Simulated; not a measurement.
The calculation used DFT PBE, scalar-relativistic, plane waves, PAW. Settings: cutoff 420 eV, Γ-centred meshes spaced at most about 0.3 Å⁻¹, and about 0.25 Å⁻¹ or finer for metals (2π included), Gaussian smearing. No spin polarisation.

These are static total energies at zero pressure.

Two relaxed structures of Ti6O:

A.

```
Ti O
1.0
    -3.02428    3.02428    3.02428
     3.02428   -3.02428    3.02428
     3.02428    3.02428   -3.02428
Ti O
6 1
Direct
  0.00000 0.33423 0.33423
  0.00000 0.66577 0.66577
  0.33423 0.00000 0.33423
  0.66577 0.00000 0.66577
  0.33423 0.33423 0.00000
  0.66577 0.66577 0.00000
  0.00000 0.00000 0.00000
```

B.

```
Ti O
1.0
     0.00000    4.01586    4.01586
     4.01586    0.00000    4.01586
     4.01586    4.01586    0.00000
Ti O
6 1
Direct
  0.74208 0.25792 0.25792
  0.25792 0.74208 0.74208
  0.25792 0.74208 0.25792
  0.74208 0.25792 0.74208
  0.25792 0.25792 0.74208
  0.74208 0.74208 0.25792
  0.00000 0.00000 0.00000
```

Question: Which is lower in energy, and by how much?

Answer: A is lower, by 99 meV/atom. A has space group Im-3m (No. 229), 15.8 Å³/atom and no gap on its mesh; B has space group Fm-3m (No. 225), 18.5 Å³/atom and no gap. The denser one is the lower, and pressure would at first widen the difference. In A, Ti is surrounded by 1 Ti at 2.01 Å, 1 O at 2.02 Å, 4 Ti at 2.86 Å and 8 Ti at 3.34 Å; around O lie 6 Ti at 2.02 Å. In B, Ti is surrounded by 1 O at 2.07 Å, 4 Ti at 2.75 Å and 4 Ti at 2.93 Å; O is surrounded by 6 Ti at 2.07 Å. Both come from invented guesses. Shaken at random and relaxed again, A came back. The lowest form computed isn't among them: it has space group P-31c (No. 163), 15.4 Å³/atom, is reached from a cell as deposited in COD and lies 0.73 eV/atom below the best shown.

Cells without such a test can be saddle points. Some candidate types were left out of the draw beforehand, so a known form may be missing.
